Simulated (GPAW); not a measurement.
# PdPt (R-3m) in GPAW: a series of runs, part 2 of 2

GPAW 26.7.0. Earlier steps stand in the parts before.

### 4 Optical spectrum, PBE

The input, run.py:

```python
from ase import Atoms
from ase.dft.bandgap import bandgap
from ase.io import write
from gpaw import GPAW, PW
from gpaw.response.df import DielectricFunction

atoms = Atoms(['Pt', 'Pd'],
              cell=[[1.3834012978, 0.7987071117, 4.5603668681],
                    [-1.3834012978, 0.7987071117, 4.5603668681],
                    [0.0, -1.5974142234, 4.5603668681]],
              scaled_positions=[[0.5, 0.5, 0.5],
                                [0.0, 0.0, 0.0]],
              pbc=True)

calc = GPAW(mode=PW(400),
            xc='PBE',
            kpts={'size': (9, 9, 9), 'gamma': True},
            occupations={'name': 'fermi-dirac', 'width': 0.05},
            nbands=29,
            convergence={'density': 1e-06},
            maxiter=150,
            txt='gpaw.txt')
atoms.calc = calc
energy = atoms.get_potential_energy()
calc.write('gs.gpw')
write('result.traj', atoms)
print(f'Energy: {energy:.6f} eV')
print('Fermi level:', round(calc.get_fermi_level(), 4), 'eV')
print(f'Gap: {bandgap(calc)[0]:.4f} eV, direct: {bandgap(calc, direct=True)[0]:.4f} eV')

dense = calc.fixed_density(kpts={'size': (15, 15, 15), 'gamma': True},
                           nbands=42, convergence={'bands': 36, 'eigenstates': 1e-7},
                           update_fermi_level=True, txt='dense.txt')
dense.write('dense.gpw', mode='all')

df = DielectricFunction('dense.gpw', frequencies={'type': 'nonlinear', 'domega0': 0.05, 'omega2': 10},
                        eta=0.1, ecut=50, nbands=36, rate='eta', txt='df.txt')
for direction in ['x', 'z']:
    df.get_dielectric_function(xc='RPA', direction=direction, filename=f'df_{direction}.csv')
```

Potentials or basis: GPAW PAW data sets (gpaw-data 1.2.1), pw.

Started as:

```sh
> OMP_NUM_THREADS=1 python run.py
```

gpaw.txt:

```text
__  _  _
 | _ |_)|_||  |
 |__||  | ||/\| - 26.7.0

Input parameters:
  mode=PW(ecut=400.0),
  convergence={'density': 1e-06},
  kpts=MonkhorstPack(size=(9, 9, 9), gamma=True),
  maxiter=150,
  nbands=29,
  occupations=Occupations(name='fermi-dirac', width=0.05),
  xc=XC(name='PBE')

Diagonalizing LCAO Hamiltonian
Converting LCAO to pw mode

       Pt

       Pd

Atoms  # Å, Bohr magnetons
|   | symbol |        x |        y |        z |    initial magnetic moments |
|---|--------|----------|----------|----------|-----------------------------|
| 0 |     Pt | 0.000000 | 0.000000 | 6.840550 | ( 0.0000,  0.0000,  0.0000) |
| 1 |     Pd | 0.000000 | 0.000000 | 0.000000 | ( 0.0000,  0.0000,  0.0000) |

Unit cell  # Å
| periodic |         x |         y |        z |  lengths |    angles |
|----------|-----------|-----------|----------|----------|-----------|
|      yes |  1.383401 |  0.798707 | 4.560367 | 4.832047 | 33.272803 |
|      yes | -1.383401 |  0.798707 | 4.560367 | 4.832047 | 33.272803 |
|      yes |  0.000000 | -1.597414 | 4.560367 | 4.832047 | 33.272803 |

Number of symmetries: 12
Symmetry operations  # r_c * U_cc + t_c -> r_c
|    | kind |            matrix            |
|----|------|------------------------------|
|  0 |  E   |  1, 0, 0,  0, 1, 0,  0, 0, 1 |
|  1 |  σ   |  1, 0, 0,  0, 0, 1,  0, 1, 0 |
|  2 |  σ   |  0, 1, 0,  1, 0, 0,  0, 0, 1 |
|  3 |  C3  |  0, 1, 0,  0, 0, 1,  1, 0, 0 |
|  4 |  C3  |  0, 0, 1,  1, 0, 0,  0, 1, 0 |
|  5 |  σ   |  0, 0, 1,  0, 1, 0,  1, 0, 0 |
[... 120 lines left out ...]
  History deletion threshold: 6.0
  Fourier metric: weight=20.0, sigma=0.015

occupation numbers:
  Fermi-Dirac:
    width: 0.0500  # eV

poisson solver:
  ecut: 3200.0  # eV

xc functional:
  name: PBE with 2 nearest neighbor stencil

convergence criteria:
- Maximum integral of absolute [dens]ity change: 1e-06 electrons / valence electron
- Maximum [total energy] change in last 3 cyles: 0.0005 eV / valence electron
- Maximum integral of absolute [eigenst]ate change: 4e-08 eV^2 / valence electron
maximum number of iterations: 150

SCF iterations
|iter     | |      energy | eigst |  dens |
|---------|-|-------------|-------|-------|
|iter:   1| |  -12.814964 | -0.01 |       |
|iter:   2| |  -11.578834 | -2.34 | -1.00 |
|iter:   3| |  -10.644305 | -2.06 | -1.10 |
|iter:   4| |  -10.429973 | -2.21 | -1.38 |
|iter:   5| |  -10.342356 | -3.30 | -1.63 |
|iter:   6| |  -10.332473 | -4.03 | -2.16 |
|iter:   7| |  -10.330209c| -3.97 | -2.45 |
|iter:   8| |  -10.330247c| -5.24 | -2.84 |
|iter:   9| |  -10.330288c| -6.22 | -3.56 |
|iter:  10| |  -10.330295c| -7.63c| -4.36 |
|iter:  11| |  -10.330296c| -7.61c| -4.89 |
|iter:  12| |  -10.330297c| -8.36c| -5.41 |
|iter:  13| |  -10.330297c| -8.68c| -5.86 |
|iter:  14| |  -10.330297c| -9.26c| -6.59c|

Converged in 14 steps
Energy contributions relative to reference atoms: (reference = -637602.853486)

Energy contributions:
  Kinetic:          -8.980906
  Coulomb:           2.364930
  Zero:             -0.613094
  External:          0.000000
  Xc:               -3.087192
  Entropy:          -0.028072
  Spinorbit:         0.000000
  ----------------------------
  Free energy:     -10.344333
  Extrapolated:    -10.330297

dipole moment: (-0.000000, -0.000000, -40.563033)  # |e|*Ang

Fermi level: 10.566
Eigenvalues  # (at kpt = [0.000, 0.000, 0.000])
| band index |      eig [eV] | occ [0-2] |
|------------|---------------|-----------|
|          0 |       -42.020 |     2.000 |
|        ... |               |           |
|          9 |         7.082 |     2.000 |
|         10 |         7.346 |     2.000 |
|         11 |         7.600 |     2.000 |
|         12 |         7.600 |     2.000 |
|         13 |         9.190 |     2.000 |
|         14 |         9.190 |     2.000 |
[... 8 lines left out ...]
|         23 |        31.698 |     0.000 |
|         24 |        31.900 |     0.000 |
|        ... |               |           |
|         28 |        37.951 |     0.000 |

No gap
No difference between direct/indirect transitions
# Writing to gs.gpw (mode='')
```

stdout:

```text
<dir> UserWarning: The angles between your unit-cell vectors are 33.3, 33.3 and 33.3 degrees.  Results may be wrong!  Please Niggli-reduce your unit-cell so that the angles are closer to 90 degrees:

  from ase.build import niggli_reduce
  niggli_reduce(atoms)

  warnings.warn(
Energy: -10.330297 eV
Fermi level: 10.5664 eV
Gap: 0.0000 eV, direct: 0.0000 eV
```

What came out:

```yaml
Free_energy: -10.3443 eV
Band_gap_on_the_k_mesh: none (metal or under the smearing width)
```

Dielectric function (mean over the directions given):
| energy (eV) | real part | imaginary part |
| --- | --- | --- |
| 0.51 | -120.56 | 159.53 |
| 0.88 | -59.35 | 58.62 |
| 1.43 | -26.62 | 28.13 |
| 1.89 | -16.12 | 22.40 |
| 2.42 | -11.90 | 13.08 |
| 2.79 | -10.46 | 10.58 |
| 3.30 | -5.75 | 7.57 |
| 3.76 | -5.27 | 6.48 |
| 4.30 | -3.65 | 4.67 |
| 4.79 | -2.72 | 4.48 |
| 5.16 | -2.52 | 3.86 |
| 5.68 | -0.92 | 3.25 |
| 6.15 | -0.95 | 3.66 |
| 6.63 | -1.11 | 3.15 |
| 7.12 | -0.16 | 3.09 |
| 7.55 | -0.30 | 2.74 |
| 8.07 | 0.41 | 2.79 |
| 8.52 | -0.17 | 3.36 |
| 9.08 | 0.08 | 2.68 |
| 9.56 | 0.03 | 2.70 |
| 9.96 | 0.09 | 2.58 |
| 10.46 | 0.10 | 2.20 |
| 10.88 | 0.07 | 2.66 |
| 11.41 | -0.06 | 2.11 |
| 11.96 | 0.21 | 1.92 |
| 12.30 | 0.24 | 2.12 |
| 12.77 | 0.07 | 1.90 |
| 13.36 | 0.20 | 1.94 |
| 13.85 | 0.27 | 1.72 |
| 14.35 | 0.20 | 1.70 |
| 14.73 | 0.14 | 1.69 |
| 15.26 | 0.23 | 1.51 |
| 15.80 | 0.28 | 1.49 |
| 16.36 | 0.23 | 1.34 |
| 16.93 | 0.42 | 1.25 |
| 17.36 | 0.50 | 1.25 |
| 17.96 | 0.58 | 1.25 |
| 18.58 | 0.90 | 1.25 |
| 19.22 | 0.72 | 1.84 |
| 19.87 | 0.41 | 2.01 |

Caveat: the intraband term hangs on this k mesh; the long-wavelength limit can be off by several per cent where d states take part; independent-particle spectra lack excitons; the program warned that so skewed a cell can give wrong results. The run has no spin-orbit coupling, so splittings on Pt are missing.

### 5 Optical spectrum, RPBE

run.py: that of step 4 with these lines changed.

```diff
@@ -15,3 +15,3 @@
 calc = GPAW(mode=PW(400),
-            xc='PBE',
+            xc='RPBE',
             kpts={'size': (9, 9, 9), 'gamma': True},
```

Potentials or basis: the program's PAW data sets (release 1.2.1) made for this functional, pw.

Started as:

```sh
> OMP_NUM_THREADS=1 python run.py
```

gpaw.txt:

```text
__  _  _
 | _ |_)|_||  |
 |__||  | ||/\| - 26.7.0

Input parameters:
  mode=PW(ecut=400.0),
  convergence={'density': 1e-06},
  kpts=MonkhorstPack(size=(9, 9, 9), gamma=True),
  maxiter=150,
  nbands=29,
  occupations=Occupations(name='fermi-dirac', width=0.05),
  xc=XC(name='RPBE')

Diagonalizing LCAO Hamiltonian
Converting LCAO to pw mode

       Pt

       Pd

Atoms  # Å, Bohr magnetons
|   | symbol |        x |        y |        z |    initial magnetic moments |
|---|--------|----------|----------|----------|-----------------------------|
| 0 |     Pt | 0.000000 | 0.000000 | 6.840550 | ( 0.0000,  0.0000,  0.0000) |
| 1 |     Pd | 0.000000 | 0.000000 | 0.000000 | ( 0.0000,  0.0000,  0.0000) |

Unit cell  # Å
| periodic |         x |         y |        z |  lengths |    angles |
|----------|-----------|-----------|----------|----------|-----------|
|      yes |  1.383401 |  0.798707 | 4.560367 | 4.832047 | 33.272803 |
|      yes | -1.383401 |  0.798707 | 4.560367 | 4.832047 | 33.272803 |
|      yes |  0.000000 | -1.597414 | 4.560367 | 4.832047 | 33.272803 |

Number of symmetries: 12
Symmetry operations  # r_c * U_cc + t_c -> r_c
|    | kind |            matrix            |
|----|------|------------------------------|
|  0 |  E   |  1, 0, 0,  0, 1, 0,  0, 0, 1 |
|  1 |  σ   |  1, 0, 0,  0, 0, 1,  0, 1, 0 |
|  2 |  σ   |  0, 1, 0,  1, 0, 0,  0, 0, 1 |
|  3 |  C3  |  0, 1, 0,  0, 0, 1,  1, 0, 0 |
|  4 |  C3  |  0, 0, 1,  1, 0, 0,  0, 1, 0 |
|  5 |  σ   |  0, 0, 1,  0, 1, 0,  1, 0, 0 |
|  6 |  C2  |  0, 0,-1,  0,-1, 0, -1, 0, 0 |
|  7 |  S6  |  0, 0,-1, -1, 0, 0,  0,-1, 0 |
|  8 |  S6  |  0,-1, 0,  0, 0,-1, -1, 0, 0 |
|  9 |  C2  |  0,-1, 0, -1, 0, 0,  0, 0,-1 |
| 10 |  C2  | -1, 0, 0,  0, 0,-1,  0,-1, 0 |
| 11 |  i   | -1, 0, 0,  0,-1, 0,  0, 0,-1 |

BZ-sampling:
  Number of BZ points: 729
  Number of IBZ points: 85

  Monkhorst-Pack size: [9, 9, 9]
  Monkhorst-Pack shift: [0, 0, 0]

K-points  # in reciprocal-cell coordinates
|     |                                coordinates |     weight |
|-----|--------------------------------------------|------------|
|   0 | (  0.00000000,   0.00000000,   0.00000000) | 0.00137174 |
|   1 | (  0.11111111,   0.00000000,  -0.11111111) | 0.00823045 |
|   2 | (  0.11111111,   0.00000000,   0.00000000) | 0.00823045 |
|   3 | (  0.11111111,   0.11111111,  -0.11111111) | 0.00823045 |
|   4 | (  0.11111111,   0.11111111,   0.00000000) | 0.00823045 |
|   5 | (  0.11111111,   0.11111111,   0.11111111) | 0.00274348 |
|   6 | (  0.22222222,  -0.11111111,  -0.11111111) | 0.00823045 |
|   7 | (  0.22222222,   0.00000000,  -0.22222222) | 0.00823045 |
|   8 | (  0.22222222,   0.00000000,  -0.11111111) | 0.01646091 |
|   9 | (  0.22222222,   0.00000000,   0.00000000) | 0.00823045 |
| ... |                                            |            |
|  84 | (  0.44444444,   0.44444444,   0.44444444) | 0.00274348 |

Plane wave coefficients: 567
Cutoff: 400.0 eV

Spin-components: 1 (collinear spins)
Bands:           29
Projectors:      12
Spin-degeneracy: 2
Datatype:        complex128

Parallelization:
  kpt:    1
  domain: 1
  band:   1

Density:
  Valence electrons: 32.0
  Components: 1
  Grid points: [24 24 24]
  Charge: 0.0  # |e|

Potential:
  Grid points: [24 24 24]

species:
  Pt:
    name:    Platinum
    Z:       78.0
    valence: 16
    core:    62
    charge:  0.0  # [|e|]
    compensation charges:
      type: gauss
      rc: 0.41  # [Å]
      lmax: 2
    cutoffs:
      filter: 2.26  # [Å]
      core: 2.26  # [Å]
    projectors
    | kind |    occ | energy [eV] | rcut [Å] |
    |------|--------|-------------|----------|
    |   6s |  1.000 |      -5.516 |    1.307 |
    |   5p |  6.000 |     -55.971 |    1.371 |
    |   6p |  0.000 |      -0.856 |    1.371 |
    |   5d |  9.000 |      -6.087 |    1.307 |
    |    s |        |      21.695 |    1.307 |
    |    d |        |      21.125 |    1.307 |

    Using partial waves for Pt as LCAO basis

  Pd:
    name:    Palladium
    Z:       46.0
    valence: 16
    core:    30
    charge:  0.0  # [|e|]
    compensation charges:
      type: gauss
      rc: 0.38  # [Å]
      lmax: 2
    cutoffs:
      filter: 2.38  # [Å]
      core: 2.28  # [Å]
    projectors
    | kind |    occ | energy [eV] | rcut [Å] |
    |------|--------|-------------|----------|
    |   5s |  0.000 |      -3.225 |    1.228 |
    |   4p |  6.000 |     -51.131 |    1.360 |
    |   5p |  0.000 |      -0.373 |    1.360 |
    |   4d | 10.000 |      -3.964 |    1.228 |
    |    s |        |      23.987 |    1.228 |
    |    d |        |      23.247 |    1.228 |

    Using partial waves for Pd as LCAO basis

Reference energy: -637625.572382  # eV

eigensolver:
  PPCG
  Converge bands: occupied
  niter=2

density mixing:
  MSR1-Mixer
  Pratt-step length: 0.05
  Maximum mixing coefficient: 0.75
  Old densities: 10
  SVD Regularization: 0.005
  Good broyden scale: 1.0
  Trust region scale: 1.0
  Backstep threshold: 4.0
  History deletion threshold: 6.0
  Fourier metric: weight=20.0, sigma=0.015

occupation numbers:
  Fermi-Dirac:
    width: 0.0500  # eV

poisson solver:
  ecut: 3200.0  # eV

xc functional:
  name: RPBE with 2 nearest neighbor stencil

convergence criteria:
- Maximum integral of absolute [dens]ity change: 1e-06 electrons / valence electron
- Maximum [total energy] change in last 3 cyles: 0.0005 eV / valence electron
- Maximum integral of absolute [eigenst]ate change: 4e-08 eV^2 / valence electron
maximum number of iterations: 150

SCF iterations
|iter     | |      energy | eigst |  dens |
|---------|-|-------------|-------|-------|
|iter:   1| |  -11.392507 | -0.01 |       |
|iter:   2| |  -10.185945 | -2.34 | -1.00 |
|iter:   3| |   -9.313887 | -2.08 | -1.11 |
|iter:   4| |   -9.135559 | -2.21 | -1.38 |
|iter:   5| |   -9.035419 | -3.24 | -1.61 |
|iter:   6| |   -9.027331 | -3.91 | -2.13 |
|iter:   7| |   -9.026081c| -3.77 | -2.43 |
|iter:   8| |   -9.026150c| -5.14 | -2.83 |
|iter:   9| |   -9.026199c| -5.99 | -3.53 |
|iter:  10| |   -9.026205c| -7.20 | -4.33 |
|iter:  11| |   -9.026206c| -8.11c| -4.81 |
|iter:  12| |   -9.026207c| -8.11c| -5.23 |
|iter:  13| |   -9.026207c| -8.88c| -5.70 |
|iter:  14| |   -9.026207c| -9.24c| -6.19c|

Converged in 14 steps
Energy contributions relative to reference atoms: (reference = -637625.572382)

Energy contributions:
  Kinetic:          -7.271779
  Coulomb:           0.733201
  Zero:             -0.568584
  External:          0.000000
  Xc:               -1.905070
  Entropy:          -0.027950
  Spinorbit:         0.000000
  ----------------------------
  Free energy:      -9.040182
  Extrapolated:     -9.026207

dipole moment: (-0.000000, -0.000000, -40.453498)  # |e|*Ang

Fermi level: 10.648
Eigenvalues  # (at kpt = [0.000, 0.000, 0.000])
| band index |      eig [eV] | occ [0-2] |
|------------|---------------|-----------|
|          0 |       -41.931 |     2.000 |
|        ... |               |           |
|          9 |         7.173 |     2.000 |
|         10 |         7.441 |     2.000 |
|         11 |         7.692 |     2.000 |
|         12 |         7.692 |     2.000 |
|         13 |         9.273 |     2.000 |
|         14 |         9.273 |     2.000 |
[... 8 lines left out ...]
|         23 |        31.838 |     0.000 |
|         24 |        32.038 |     0.000 |
|        ... |               |           |
|         28 |        38.049 |     0.000 |

No gap
No difference between direct/indirect transitions
# Writing to gs.gpw (mode='')
```

Results:

* Free energy: -9.0402 eV
* Band gap on the k mesh: none (metal or under the smearing width)

Dielectric function (mean over the directions given):
| energy (eV) | real part | imaginary part |
| --- | --- | --- |
| 0.51 | -116.94 | 156.30 |
| 1.43 | -26.22 | 27.71 |
| 2.42 | -11.91 | 13.09 |
| 3.43 | -5.37 | 8.42 |
| 4.44 | -3.26 | 4.63 |
| 5.31 | -2.12 | 3.48 |
| 6.31 | -0.92 | 3.56 |
| 7.29 | -0.33 | 3.07 |
| 8.25 | 0.39 | 3.00 |
| 9.27 | 0.15 | 2.66 |
| 10.16 | -0.03 | 2.49 |
| 11.20 | -0.13 | 2.25 |
| 12.19 | 0.33 | 2.02 |
| 13.24 | 0.31 | 1.85 |
| 14.22 | 0.17 | 1.75 |
| 15.13 | 0.21 | 1.50 |
| 16.21 | 0.24 | 1.42 |
| 17.36 | 0.51 | 1.23 |
| 18.58 | 0.88 | 1.24 |
| 19.87 | 0.41 | 2.01 |

Caveat: the intraband term hangs on this k mesh; the long-wavelength limit can be off by several per cent where d states take part; independent-particle spectra lack excitons; the program warned that so skewed a cell can give wrong results. The run has no spin-orbit coupling, so splittings on Pt are missing.
